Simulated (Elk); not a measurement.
Wanted: an ASE script for an Elk 11.2.3 (patched build) run.

```yaml
Task: equation of state
Functional: revPBE
Dispersion: D3(BJ)
Potentials_or_basis: APW+lo
rgkmax: 8
k_mesh: 9 × 9 × 9
Occupations: fermi-dirac, width 0.05 eV
Spin: no spin polarisation
Local_orbitals_added_to_the_species_files: "[\"Al d\"]"
Muffin-tin_radii: N 1.61, Al 1.97 bohr
gmaxvr: 14
lmaxapw: 9
lmaxo: 8
nrmtscf: 1.5
nempty: 8
epspot: 1e-06
epsengy: 1e-05
maxscl: 120
tforce: yes
```

Crystal: AlN.

```
CELL_PARAMETERS angstrom
0.00000 2.03452 2.03452
2.03452 0.00000 2.03452
2.03452 2.03452 0.00000
ATOMIC_POSITIONS crystal
Al 0.50000 0.50000 0.50000
N 0.00000 0.00000 0.00000
```

Measurements of this composition are mostly on another form, of space group No. 186.

These files were run (other wordings do the same):

run.py

```python
from ase.io import read
from dftd3.ase import DFTD3
from dftd4.ase import DFTD4
from ase.calculators.elk import ELK, ElkProfile

atoms = read("AlN.xyz", format="extxyz")
params = {
    'tasks': [[0]],
    'xctype': 21,
    'ngridk': [9, 9, 9],
    'rgkmax': 8.0,
    'gmaxvr': 14.0,
    'lmaxapw': 9,
    'lmaxo': 8,
    'nrmtscf': 1.5,
    'nempty': 8,
    'epspot': 1e-06,
    'epsengy': 1e-05,
    'maxscl': 120,
    'stype': 3,
    'swidth': 0.001837466,
    'tforce': True,
}
atoms.calc = ELK(profile=ElkProfile(command="elk", sppath="./"), directory=".", **params)
print("forces (eV/A)")
print(atoms.get_forces().round(5))
print("energy (eV)", atoms.get_potential_energy())
for name, calc in [('D3', DFTD3(method='revpbe', damping='d3zero')), ('D3(BJ)', DFTD3(method='revpbe', damping='d3bj')), ('D4', DFTD4(method='revpbe'))]:
    copy = atoms.copy()
    copy.calc = calc
    print("dispersion", name, "energy (eV)", copy.get_potential_energy())
print("Fermi level (eV)", atoms.calc.get_fermi_level())
```

Potentials or basis: APW+lo.

Command:

```bash
$ OMP_NUM_THREADS=4 python run.py
```

It gave:

```yaml
Equilibrium_volume: "8.13 Å³/atom (rough: see the caveat)"
Bulk_modulus: 272 GPa (rough)
```

Caveat: the basis is too light for moduli.

It took 78 s on 4 threads of Arm Neoverse N1, with other jobs on the host.
